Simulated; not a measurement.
Ba2CoWO6:

```xyz
10
Lattice="0.0000 4.0540 4.0540 4.0540 0.0000 4.0540 4.0540 4.0540 0.0000" Properties=species:S:1:pos:R:3 pbc="T T T"
W     4.0540    4.0540    4.0540
Ba    6.0810    6.0810    6.0810
Ba    2.0270    2.0270    2.0270
Co    0.0000    0.0000    0.0000
O     4.0540    4.0540    5.9796
O     4.0540    4.0540    2.1283
O     4.0540    5.9796    4.0540
O     5.9796    4.0540    4.0540
O     4.0540    2.1283    4.0540
O     2.1283    4.0540    4.0540
```

Base run:

```yaml
Program: an electronic-structure code
Functional: PBEsol
Potentials_or_basis: built-in PAW
Cutoff: "420 eV (not typed: the program's choice for these potentials)"
k_mesh: 5 × 5 × 5
Occupations: fermi-dirac, width 0.05 eV
Spin: collinear spin, ferromagnetic start
Starting_moments: "[0.0, 0.0, 0.0, 2.0, 0.0, 0.0, 0.0, 0.0, 0.0, 0.0] μB"
Fixed_moment: 2 μB
```

Its results: pressure -4.4 GPa; site moments W -0.01; Ba -0.00; Co +1.83; O +0.02 μB; largest force 0.669 eV/Å.

The run is repeated on the same cell with these changes: fixed moment from 2 μB to 1 μB; moments at the start from [0.0, 0.0, 0.0, 2.0, 0.0, 0.0, 0.0, 0.0, to [0.0, 0.0, 0.0, 1.0, 0.0, 0.0, 0.0, 0.0,. What comes out?

Pressure -5.9 GPa; site moments W +0.01; Ba -0.00; Co +1.00; O -0.00 μB; largest force 0.836 eV/Å.

Caveats: the total moment is fixed, so each spin has its own Fermi level; a cell with one magnetic atom can't hold antiferromagnetic order, which such compounds often take; the PAW data sets come from PBE, with cores solved anew for the run's functional, which leaves a small shift of forces and pressure; the thresholds are loose for stress.

Time and hardware: of two timed runs behind this (PBEsol single point; inputs of 10 atoms), the shorter took 5 s of wall time and the longer 5.7 s, on 4 threads of Arm Neoverse V2. Launch command: `dft run input.yaml --threads 4 --pin off --max-ram 11264MiB --backend cpu --events-out ev --progress --plain --runs-dir out`. The hosts were shared with other jobs. The program was a development build.
